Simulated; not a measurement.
## MgO: energy above lowest point against volume scale

All results are calculated. Free energy against uniform scaling of the volume at fixed shape and fractions; periodic cell, basis, potentials, k mesh and filling as listed.

The cell before it is scaled or strained (space group P-6m2, No. 187):
```
cell vectors (Å)
   2.9478     0.0000     0.0000
  -1.4739     2.5529     0.0000
   0.0000     0.0000     2.6886
atoms (fractions of the cell vectors)
Mg  0.00000  0.00000  0.00000
O   0.33333  0.66667  0.50000
```

Settings of every row: functional LDA; dispersion none; potentials PAW; wave cutoff 550 eV; density cutoff 2200 eV; k mesh 12x12x8; k shift 0x0x0; occupations fixed; smearing width 0 eV; spin none.

Limits: minimum outside the range; the cell comes from a prototype or a list of computed structures and needn't be the stable phase.

| row | volume scale | V (Å³/atom) | energy above lowest point (meV/atom) |
| --- | --- | --- | --- |
| 1 | 0.9406 | 9.516 | 0 |
| 2 | 0.9703 | 9.816 | ? |
| 3 | 1 | 10.116 | 25.1 |
| 4 | 1.0297 | 10.417 | 47.8 |
| 5 | 1.0594 | 10.717 | 75.9 |

Question: what energy above lowest point should row 2 give?

Worked fit of energy above lowest point. Take u = (V_r/V)^(2/3) − 1 with V_r = 10.267 Å³ an atom, which is twice the finite (Eulerian) strain; such expansions in the strain, on which the Birch-Murnaghan equation of state is built, carry the rest volume and the bulk modulus. The shown rows have u = 0.05194, 0.00993, -0.00962, -0.02819. Least squares give energy above lowest point = 35.76 − 1165.1 × u + 9179 × u² meV/atom; a straight line predicts inner rows, each left out in turn, worse (root mean square 9 against 0.027 meV/atom). All shown rows lie on it to the printed digit. The withheld row has u = 0.0304, so the fit gives 35.76 − 1165.1 × (0.0304) + 9179 × (0.0304)² = 8.8 meV/atom.

The calculation gave 8.8 meV/atom. The fit meets it to the printed digit.

Time and hardware: 5 timed runs behind this (inputs of 2 atoms) took 2.3 to 5.8 s of wall time each (median 5.1 s), on one thread of Intel Xeon at 2.3 GHz. The hosts were shared, and the program was a development build.
